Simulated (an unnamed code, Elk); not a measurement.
**Core levels of Hg**

```
Hg
1.0
     1.73000    0.99882    2.23400
    -1.73000    0.99882    2.23400
     0.00000   -1.99763    2.23400
Hg
1
Cartesian
  0.0000 0.0000 0.0000
```

The cell comes from COD entry 1541226, which wasn't checked; take it as a given geometry.

Level of theory: Elk 11.2.3 with local patches, DFT, PBE, all-electron APW+lo, Dirac cores, scalar-relativistic bands.

Numerical set-up: a Γ-centred 10×10×10 k mesh, Fermi–Dirac smearing of 0.0544 eV, R·Kmax = 8 on the mean sphere radius, lmax = 10, no spin polarisation; the unnamed code's LAPW agrees with Elk's plain run of this crystal in finding no gap (where the two part, Elk's levels and gaps are left out).

Levels are Kohn–Sham eigenvalues in eV below the Fermi level. Cores are solved by the Dirac equation on point nuclei, without Breit or QED terms; the bands are scalar-relativistic. These are initial-state values: measured binding energies are usually larger (except deep s levels of the heaviest atoms), while splittings and shifts carry over better.

Hg (sphere radius 2.61 bohr, 78.50 e inside): 1s 83046.8, 2s 14704.2, 2p1/2 14105.1, 2p3/2 12157.0, 3s 3486.9, 3p1/2 3217.7, 3p3/2 2786.2, 3d3/2 2341.7, 3d5/2 2249.2, 4s 764.57, 4p1/2 649.23, 4p3/2 545.03, 4d3/2 356.84, 4d5/2 337.42, 4f5/2 95.26, 4f7/2 91.06, 5s 114.95

Problem. What are the spin–orbit splittings of the core shells of Hg?

Solution. 2p 1948.1 eV, 3p 431.5 eV, 3d 92.5 eV, 4p 104.2 eV, 4d 19.4 eV, 4f 4.2 eV.

Shifts from these values (positive: deeper below the Fermi level) under changes of the run:

```csv
change,Hg 1s (eV),Hg 5s (eV)
functional revPBE,+1.97,+0.01
volume scaled by 1.02,-0.04,-0.05
volume scaled by 1.04,-0.08,-0.09
volume scaled by 0.96,+0.10,+0.11
volume scaled by 0.98,+0.05,+0.05
```

Wall-clock: unnamed code, 29 s, on one thread (processor not recorded). The unnamed code was a development build.
